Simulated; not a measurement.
# TiCo2: convergence and cost

The task here is to estimate one member of a computed series from the others.

Program: an electronic-structure code. Level of theory: DFT PBE, scalar-relativistic, plane waves, PAW. These are calculated values, not measurements.

**The system as given**

The structure is cubic, space group Fd-3m (No. 227). The conventional cell has a = 6.704 Å, b = 6.704 Å, c = 6.704 Å, α = 90.00°, β = 90.00°, γ = 90.00°. Around Ti (site symmetry -43m) lie 12 Co at 2.78 Å and 4 Ti at 2.90 Å. Co (site symmetry -3m) is surrounded by 6 Co at 2.37 Å.

Structure file:

```
Ti Co
1.0
     0.00000    3.35200    3.35200
     3.35200    0.00000    3.35200
     3.35200    3.35200    0.00000
Ti Co
2 4
Direct
  0.50000 0.50000 0.50000
  0.75000 0.75000 0.75000
  0.12500 0.12500 0.12500
  0.62500 0.12500 0.12500
  0.12500 0.12500 0.62500
  0.12500 0.62500 0.12500
```

Source of the structure: the Crystallography Open Database. It is taken as it stands there.

**The base run, which the others are set against**

File input.yaml:

```yaml
crystal:
  lattice:
    - [0.0, 3.352, 3.352]
    - [3.352, 0.0, 3.352]
    - [3.352, 3.352, 0.0]
  atoms:
    - { symbol: Ti, position: [0.5, 0.5, 0.5], spin: -0.36 }
    - { symbol: Ti, position: [0.75, 0.75, 0.75], spin: -0.36 }
    - { symbol: Co, position: [0.125, 0.125, 0.125], spin: 0.9 }
    - { symbol: Co, position: [0.625, 0.125, 0.125], spin: 0.9 }
    - { symbol: Co, position: [0.125, 0.125, 0.625], spin: 0.9 }
    - { symbol: Co, position: [0.125, 0.625, 0.125], spin: 0.9 }
basis:
  ecutwfc: 420
kpoints:
  mp_grid: { grid: [10, 10, 10] }
hamiltonian:
  xc: pbe
scf:
  occupations: { method: gaussian, width: 0.1 }
output:
  forces: true
  stress: true
  eigenvalues: true
  populations: true
magnetization:
  spin_polarized: true
```

It was run beforehand and gave: -4250.9640 eV/atom at zero smearing, pressure -3.54 GPa, largest force 0.000 eV/Å, no gap on the mesh, site moments Ti -0.32 (×2), Co +0.80 (×4) μB, in 13 SCF cycles and 99 s.

The first run:

File input.yaml:

```yaml
crystal:
  lattice:
    - [0.0, 3.352, 3.352]
    - [3.352, 0.0, 3.352]
    - [3.352, 3.352, 0.0]
  atoms:
    - { symbol: Ti, position: [0.5, 0.5, 0.5], spin: -0.35 }
    - { symbol: Ti, position: [0.75, 0.75, 0.75], spin: -0.35 }
    - { symbol: Co, position: [0.125, 0.125, 0.125], spin: 0.88 }
    - { symbol: Co, position: [0.625, 0.125, 0.125], spin: 0.88 }
    - { symbol: Co, position: [0.125, 0.125, 0.625], spin: 0.88 }
    - { symbol: Co, position: [0.125, 0.625, 0.125], spin: 0.88 }
basis:
  ecutwfc: 420
kpoints:
  mp_grid: { grid: [1, 1, 1] }
hamiltonian:
  xc: pbe
scf:
  occupations: { method: gaussian, width: 0.1 }
output:
  forces: true
  stress: true
  eigenvalues: true
  populations: true
magnetization:
  spin_polarized: true
```

Command:

```sh
$ dft run input.yaml --threads 1 --pin off --max-ram 2560MiB --backend cpu --events-out ev --progress --plain --runs-dir out
```

Among the steps run: K-point mesh: 1×1×1; K-point mesh set to 2×2×2; K-point mesh set to 4×4×4; K-point mesh set to 6×6×6; K-point mesh: 8×8×8; K-point mesh set to 12×12×12; K-point mesh set to 14×14×14; K-point mesh: 16×16×16.

One table of the session follows, with a row left open; its other results are not shown here.

It belongs to the step «The sweep of the k-point mesh side by side». 

```
    mesh  ΔE (meV/atom)  pressure (GPa)  cell moment (μB)
   1×1×1           1195            0.15              3.76
   2×2×2           6.31           -5.42             -1.07
   4×4×4          -2.60           -3.43              2.44
   6×6×6              ?               ?                 ?
   8×8×8          -0.02           -3.46              2.34
10×10×10           0.11           -3.54              2.29
12×12×12          -0.05           -3.54              2.29
14×14×14          -0.06           -3.51              2.31
16×16×16           0.00           -3.52              2.30
```

Estimate the missing values for 6×6×6.

The run gave: ΔE (meV/atom): 0.28; pressure (GPa): -3.43; cell moment (μB): 2.32. In the column «ΔE (meV/atom)» it lies between 10×10×10 (0.11) and 2×2×2 (6.31).

Limits of these values: The error changes sign along the series, since a k mesh isn't variational, and a metal needs dense meshes to resolve its Fermi surface. Warnings in the runs' records: seeded moment not kept, stability check not made.

Time and hardware: 9 of the runs behind this (PBE single point; inputs of 6 atoms) took 19 s to 4.9 min of wall time each (median 40 s), on one thread of Arm Neoverse V2 or Intel Xeon at 2.5 GHz (Skylake/Cascade Lake). The hosts were shared, so the times are rough. The program was a development build.
